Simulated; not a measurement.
# BeCo: course of a relaxation

Computed with DFT PBEsol, scalar-relativistic, plane waves, PAW. Settings: 420 eV cutoff, 20×20×20 k-mesh, Gaussian smearing of 0.10 eV, collinear spin.

What was changed: biaxial strain in the a-b plane, c and atoms relaxed: -3.0 %.

Command:

```bash
dft run input.yaml --threads 1 --pin off --max-ram 2560MiB --backend cpu --events-out ev --progress --plain --runs-dir out
```

Input:

```yaml
crystal:
  lattice:
    - [2.4889220185, 0.0, 0.0]
    - [0.0, 2.4889220185, 0.0]
    - [0.0, 0.0, 2.6120851699]
  atoms:
    - { symbol: Be, position: [0.0, 0.0, 0.0] }
    - { symbol: Co, position: [0.5, 0.5, 0.5], spin: 0.46 }
basis:
  ecutwfc: 420
kpoints:
  mp_grid: { grid: [20, 20, 20] }
hamiltonian:
  xc: pbesol
scf:
  occupations: { method: gaussian, width: 0.1 }
output:
  forces: true
  stress: true
  eigenvalues: true
  populations: true
magnetization:
  spin_polarized: true
relax:
  adjacent_minimum: "off"
  f_tol: 0.008
  max_steps: 40
  cell: { stress_tol: 0.015, fix: [a, b, gamma] }
```

F is the free energy. Steps run on the plane waves of an earlier cell, but the last one, and at times one on the way, on a freshly chosen basis, so a repeated geometry can differ a little in energy. The held parts of the cell keep their stress, so P needn't end at zero.

Steps:

| step | F − F(1) (eV) | largest force component (eV/Å) | V (Å³/atom) | P (GPa) |
| --- | --- | --- | --- | --- |
| 1 | 0.0000 | 0.000 | 8.091 | 10.42 |
| 2 | -0.0013 | 0.000 | 8.126 | 9.37 |
| 3 | -0.0021 | 0.000 | 8.182 | 7.79 |
| 4 | -0.0021 | 0.000 | 8.184 | 7.72 |
| 5 | -0.0022 | 0.000 | 8.184 | 7.75 |
| 6 | -0.0022 | 0.000 | 8.185 | 7.71 |
| 7 | -0.0022 | 0.000 | 8.185 | 7.71 |

Relaxed structure:

```yaml
crystal:
  lattice:
    - [2.48892, 0.00000, 0.00000]
    - [0.00000, 2.48892, 0.00000]
    - [0.00000, 0.00000, 2.64268]
  atoms:
    - { symbol: Be, position: [0.00000, 0.00000, 0.00000] }
    - { symbol: Co, position: [0.50000, 0.50000, 0.50000] }
```

Symmetry: P4/mmm, No. 123, tetragonal system. The conventional cell has a = 2.489 Å, b = 2.489 Å, c = 2.643 Å, α = 90.00°, β = 90.00°, γ = 90.00°. Around Be (site symmetry 4/mmm) lie 8 Co at 2.20 Å and 4 Be at 2.49 Å. Co (site symmetry 4/mmm) has 8 Be at 2.20 Å and 4 Co at 2.49 Å as nearest neighbours.

The run converged. The run took 4.6 min on 1 thread of Arm Neoverse V1, with other jobs on the host, peak memory 0.59 GiB.